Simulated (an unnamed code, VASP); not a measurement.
**Sn3Se in VASP and in the unnamed code**

The input INCAR:

```
SYSTEM = Sn3Se
ALGO     = Normal         ! electronic algorithm
EDIFF    = 1E-7           ! SCF threshold, eV
ENCUT    = 520            ! plane-wave cutoff, eV
GGA      = PS             ! functional
ISIF     = 2              ! what is computed and relaxed
ISMEAR   = -1             ! smearing method
LASPH    = .TRUE.         ! aspherical terms in the spheres
LCHARG   = .FALSE.        ! write CHGCAR
LREAL    = .FALSE.        ! projectors in reciprocal space
LWAVE    = .FALSE.        ! write WAVECAR
NBANDS   = 32             ! bands
NELM     = 80             ! most SCF steps
PREC     = Accurate       ! precision mode
SIGMA    = 0.05           ! smearing width, eV
```

File KPOINTS:

```
k-points
0
G
  6 6 6
  0 0 0
```

Contents of POSCAR:

```
Sn3Se
1.0
    0.0000000000      3.7331380000      3.7331380000
    3.7331380000      0.0000000000      3.7331380000
    3.7331380000      3.7331380000      0.0000000000
Sn Se
3 1
Direct
    0.5035010000      0.4920830000      0.5075440000
    0.7520090000      0.7470480000      0.7516390000
    0.2511160000      0.2466780000      0.2499370000
   -0.0056230000     -0.0007370000     -0.0014700000
```

File input.yaml:

```yaml
crystal:
  lattice:
    - [0.0, 3.733138, 3.733138]
    - [3.733138, 0.0, 3.733138]
    - [3.733138, 3.733138, 0.0]
  atoms:
    - { symbol: Sn, position: [0.503501, 0.492083, 0.507544] }
    - { symbol: Sn, position: [0.752009, 0.747048, 0.751639] }
    - { symbol: Sn, position: [0.251116, 0.246678, 0.249937] }
    - { symbol: Se, position: [-0.005623, -0.000737, -0.00147] }
hamiltonian:
  xc: pbesol
  pseudopotentials: { kind: paw }
kpoints:
  mp_grid: { grid: [6, 6, 6] }
scf:
  occupations: { method: fermi_dirac, width: 0.05 }
output:
  forces: true
  stress: true
  eigenvalues: true
```

Change from the starting cell: atoms moved at random, drawn with an rms of 0.05 Å.

Alike in both runs: task single point; functional PBEsol; k mesh 6 × 6 × 6; occupations fermi-dirac, width 0.05 eV; no spin polarisation.

|  | VASP | unnamed code |
| --- | --- | --- |
| version | VASP 6.6.1 | unnamed code |
| potentials or method | VASP PAW PBE potentials, release 64 (Sn_d, Se) | unnamed-code PAW |
| plane-wave cutoff (eV) | 520 | 420 |
| valence electrons in the cell | 48 | 58 |

The unnamed code gave:

```
gap on the k mesh at the Fermi level (eV) : none
pressure (GPa)                            : -3.2
rms of the force components (eV/Å)        : 0.046
```

Estimate VASP's values.

gap on the k mesh at the Fermi level (eV): none; pressure (GPa): -3.2; rms of the force components (eV/Å): 0.047.

Atom by atom the forces differ by 0.000 eV/Å (rms over components). A gap of «none» marks a metal or a gap that the smearing closes. The two sets of potentials don't hold the same shells in valence.

Caveats: the PAW data sets were made with another functional, which shifts forces and pressure a little (VASP); the PAW data sets come from PBE, with cores solved anew for the run's functional, which leaves a small shift of forces and pressure (unnamed code).

How long it took:

|  | VASP | unnamed code |
| --- | --- | --- |
| wall time | not given | 20 s |
| run on | 1 core | 1 thread |
| processor | Intel Xeon Platinum 8559C (Emerald Rapids) | Intel Xeon at 2.3 GHz |
| launch command | `mpirun -np 1 vasp_std > vasp.out` | `dft run input.yaml --threads 1 --pin off --max-ram 3584MiB --backend cpu --events-out ev --progress --plain --runs-dir out` |

Each run was timed once on a host shared with other jobs, which can slow it. A time includes anything else that the run computed. The unnamed code was a development build. These times show the scale of the cost.
